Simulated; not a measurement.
## Magnetic orders of CaMnO3

These are results of an electronic-structure code, DFT PBE+U, scalar-relativistic, plane waves, PAW, not measurements.

```
CELL_PARAMETERS angstrom
3.80172 0.00000 0.00000
0.00000 3.80172 0.00000
0.00000 0.00000 3.80172
ATOMIC_POSITIONS crystal
Ca 0.50000 0.50000 0.50000
Mn 0.00000 0.00000 0.00000
O 0.50000 0.00000 0.00000
O 0.00000 0.50000 0.00000
O 0.00000 0.00000 0.50000
```

| Quantity | Value |
| --- | --- |
| plane-wave cutoff | 420 eV |
| Γ-centred k-mesh | 10×10×10 |
| occupation rule | Gaussian smearing, 0.05 eV |
| U_eff on Löwdin-orthogonalised atomic d orbitals | Mn 2 eV |
| list of starting moments (μB, in atom order) | 0 4 0 0 0 |
| check for lower electronic states after the SCF | on |

All runs keep this geometry, which isn't relaxed for the lowest state (largest force there 0.000 eV/Å, pressure -5.3 GPa) and needn't be a stable compound; relaxing each order can shift differences of a few meV. A propagation vector, in units of the reciprocal vectors, doubles the cell, which takes an equally dense mesh. Site moments are spin moments in atom-centred spheres that scale with the neighbour distance. The states are those that the runs reached from these starts; a lower one can exist.

Q: Starts tried: ferromagnetic; antiferromagnetic, doubled cell, propagation vector (1/2, 1/2, 1/2). Which state comes out lowest, and what are the moments?

A: The lowest state is antiferromagnetic, reached from the start “antiferromagnetic, doubled cell, propagation vector (1/2, 1/2, 1/2)”, with site moments (μB) Mn +2.42, Mn -2.42.

```
                                                              start ends energy above lowest (meV/atom) site moments (μB) gap on mesh (eV) P (GPa)
                                                      ferromagnetic ferromagnetic                            18.8  Mn +2.51, O +0.05 (×3) metal     -3.5
antiferromagnetic, doubled cell, propagation vector (1/2, 1/2, 1/2) antiferromagnetic                            0.00      Mn +2.42, Mn -2.42              0.54     -5.3
```

Symmetry holds off the tilts and polar distortions that many cubic perovskites undergo.

Cost: 2 runs of about 0.79 core-minutes in all, on AMD EPYC 7B13 (Zen 3) (shared hosts).